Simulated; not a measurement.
Run record: phonons of CdTe (P6_3mc)

Computed with PBEsol, PAW on the program's default frozen-core files (fitted under PBE), scalar-relativistic; not a measurement.

The cell comes from a PAW relaxation under the same functional.

The structure is one entry of a database and needn't be the stable phase.

Launched as:

```sh
dft run input.yaml --threads 1 --pin off --max-ram 3072MiB --backend cpu --events-out ev --progress --plain --runs-dir out
```

input.yaml:

```yaml
crystal:
  lattice:
    - [4.58461657185, 0.0, 0.0]
    - [-2.29230828593, 3.97039441784, 0.0]
    - [0.0, 0.0, 7.51883865944]
  atoms:
    - { symbol: Cd, position: [0.333333333333, 0.666666666667, 0.000283377367] }
    - { symbol: Cd, position: [0.666666666667, 0.333333333333, 0.500283377367] }
    - { symbol: Te, position: [0.333333333333, 0.666666666667, 0.374716622633] }
    - { symbol: Te, position: [0.666666666667, 0.333333333333, 0.874716622633] }
kpoints:
  mp_grid: { grid: [6, 6, 4] }
scf:
  occupations: { method: fixed }
hamiltonian:
  xc: pbesol
  pseudopotentials: { kind: paw }
phonons:
  supercell: [1, 1, 1]
```

Output:

```
Warning: RAYON_NUM_THREADS=1 ignored (pool sized by the plan → 1); use --threads N
Engine: dft, x86_64-unknown-linux-gnu
Pseudopotentials: kind: paw
Pseudopotential: Cd, paw, valence charge 20, recommended cutoff 420 eV (normal), Cd.paw
Pseudopotential: Te, paw, valence charge 16, recommended cutoff 420 eV (normal), Te.paw
Functional definition: PBEsol
  exchange = pbesol_x
  correlation = pbesol_c
Crystal: 4 atoms, lattice volume = 136.863 Å³
Basis set: ecut = 420 eV, 2707 PW (Γ), exchange–correlation on 64×64×108 points (8 copies of the dense FFT grid, shifted against one another)
Bands: 44, of which v1, the nominal top of the filled ones, is band 36 counted from 1 (35 counted from 0)
Symmetry: 12 space group operations
k-points: 21 of 144 (time reversal used)
Non-local potential: Cd, projectors of the file, l = 0: 3, l = 1: 2, l = 2: 2, l = 3: 1
Non-local potential: Te, projectors of the file, l = 0: 2, l = 1: 2, l = 2: 2, l = 3: 2
PAW form: soft (Blöchl's): semilocal exchange-correlation on the pseudo side does not see the compensation charge
PAW frozen core: Cd, regenerated for the run's functional, and the local potential with it (the file was generated under x = pbe(κ = 0.804, μ = 0.2195149727645171), c = pbe(β = 0.06672455060314922))
PAW frozen core: Te, regenerated for the run's functional, and the local potential with it (the file was generated under x = pbe(κ = 0.804, μ = 0.2195149727645171), c = pbe(β = 0.06672455060314922))
PAW one-centre angular grid: Cd, 590 points (default); XC on 64 Gauss nodes
PAW one-centre angular grid: Te, 590 points (default); XC on 64 Gauss nodes
Initial density: superposition of atomic densities (neutral atoms: chi_scale 0, normalization atom), corrected by the library's trained network
Initial wavefunctions: pseudopotential atomic-orbital guess
Functional: x = pbesol(κ = 0.804, μ = 0.12345679012345678), c = pbesol(β = 0.046)
[... 45 lines left out ...]
SCF iter   8: F=-30172.667903 eV  HF=-30172.667903 eV  |F-HF|=3.64e-12  |Δ(HF+E_count)|=  7.28e-12  Δρ=1.75e-8  dr2=6.99e-13  ethr=1.00e-12  ⟨swp⟩=6.0  Hψ=8075  notcnv=0
SCF 4 converged in 8 iterations: F = -30172.667903 eV  dr2 = 6.99e-13
iter 1 solved again at ethr=1.34e-12 eV; its pass at ethr=3.10e-3 eV (dr2=9.68e-10 eV) is discarded
SCF iter   1: F=—  HF=-30172.667893 eV  |F-HF|=—  |Δ(HF+E_count)|=         —  Δρ=6.01e-7  dr2=3.11e-10  ethr=1.34e-12  ⟨swp⟩=3.0  Hψ=8712  notcnv=0  defer=135
SCF iter   2: F=—  HF=-30172.667909 eV  |F-HF|=—  |Δ(HF+E_count)|=   1.56e-5  Δρ=3.08e-7  dr2=7.40e-11  ethr=1.00e-12  ⟨swp⟩=2.0  Hψ=3625  notcnv=0  defer=135
SCF iter   3: F=—  HF=-30172.667909 eV  |F-HF|=—  |Δ(HF+E_count)|=    0.00e0  Δρ=7.30e-8  dr2=6.73e-12  ethr=1.00e-12  ⟨swp⟩=1.0  Hψ=1933  notcnv=0  defer=135
SCF iter   4: F=-30172.667909 eV  HF=-30172.667909 eV  |F-HF|=7.28e-12  |Δ(HF+E_count)|=  7.28e-12  Δρ=1.97e-8  dr2=8.88e-13  ethr=1.00e-12  ⟨swp⟩=6.0  Hψ=7911  notcnv=0
SCF 5 converged in 4 iterations: F = -30172.667909 eV  dr2 = 8.88e-13
SCF converged after 10 iterations
Free energy (F): -30172.667922 eV
Harris-Foulkes:  -30172.667922 eV  (|F-HF|=3.64e-12)
Internal energy: -30172.667922 eV  (E = F + TS)
E sigma→0 (E₀):  -30172.667922 eV
Fermi energy:    7.263736 eV
--- Per-component energies (eV) ---
  E_band       = -1591.541496
  E_kinetic    = 1371.451989
  E_local      = -10891.223296  (includes V_loc(G=0)·N_el)
  E_nonlocal   = -542.351137
  E_hartree    = 5480.745808
  E_xc         = -597.138840
  E_vxc        = -649.791790  (∫ρ·V_xc dr)
  E_paw        = -17197.901291  (= ΣΔE_a)
  E_vpaw       = -1841.118431  (= ΣTr[D̂ρ^β])
  E_aug_tail   = -0.000290  (compensation charges beyond the density's cutoff)
  E_ewald      = -7797.684414
  E_core_change = 1.433550  (= ΣΔE_core)
  E_smearing   = -0.000000  (= −TS)
  E_closure    = 0.000000  (closes the sum)
  Σ components = -30172.667922   (vs F -30172.667922, Δ=0.00e0)
--- Forces (eV/Å), atoms counted from 1 ---
  atom   1  Cd    -0.00000000    -0.00000000     0.00204155
  atom   2  Cd     0.00000000     0.00000000     0.00204155
  atom   3  Te    -0.00000000    -0.00000000    -0.00204053
  atom   4  Te     0.00000000     0.00000000    -0.00204053
  max |Σ_I F_I| component: 2.04e-6 eV/Å
--- Phonons: 4 displaced members + reference (amplitude 0.0025 Å, Σ member SCF iterations 24) ---
  symmetry images taken by strict's conditions (phonons.symmetry_images: auto; settled by no image being taken that strict refuses)
  ASR residual: 9.979e-5 → 0.000e0 eV/Å²; symmetrization residual: 1.863e-5 eV/Å²
  largest component of a force at the reference: 2.0e-3 eV/Å
  ASR residual per site (eV/Å²): 6.59e-5 6.59e-5 9.98e-5 9.98e-5
  Γ frequencies (cm⁻¹): 0.00 0.00 0.00 27.21 27.21 106.23 139.92 141.30 141.30 142.26 142.26 143.20
  density of states and harmonic sums: on the 16×16×8 q-mesh, interpolated from the force constants of a 1×1×1 supercell (no non-analytic term)
  largest difference from the sums on the solved wave vectors: F 5.38e-1 eV, S 7.96e-4 and C_V 2.58e-4 eV/K
```

The calculation finished and met its thresholds.

**Zone-centre phonons**

Harmonic phonons of a crystal by Kohn-Sham DFT at the given cell, standard atomic masses, acoustic sum rule imposed; negative wavenumbers are unstable modes; optical zone-centre levels upwards with Mulliken labels, activity, and the element with most of the kinetic energy.

- Point group: 6mm

```csv
number,phonon wavenumber (cm⁻¹),label,infrared,raman,lead element
1,27.2,E2,no,yes,Cd
2,106.2,B1,no,no,Cd
3,139.9,A1,yes,yes,Cd
4,141.3,E2,no,yes,Te
5,142.3,E1,yes,yes,Cd
6,143.2,B1,no,no,Te
```

Known limits: frozen-core PAW files fitted under PBE, their cores solved anew for the functional of the run; zone-boundary modes aren't tested; no LO-TO term at the zone centre.

Time and hardware: 23 s on 1 thread of AMD EPYC 9R45 (Zen 5), with other jobs on the host, peak memory 0.52 GiB.
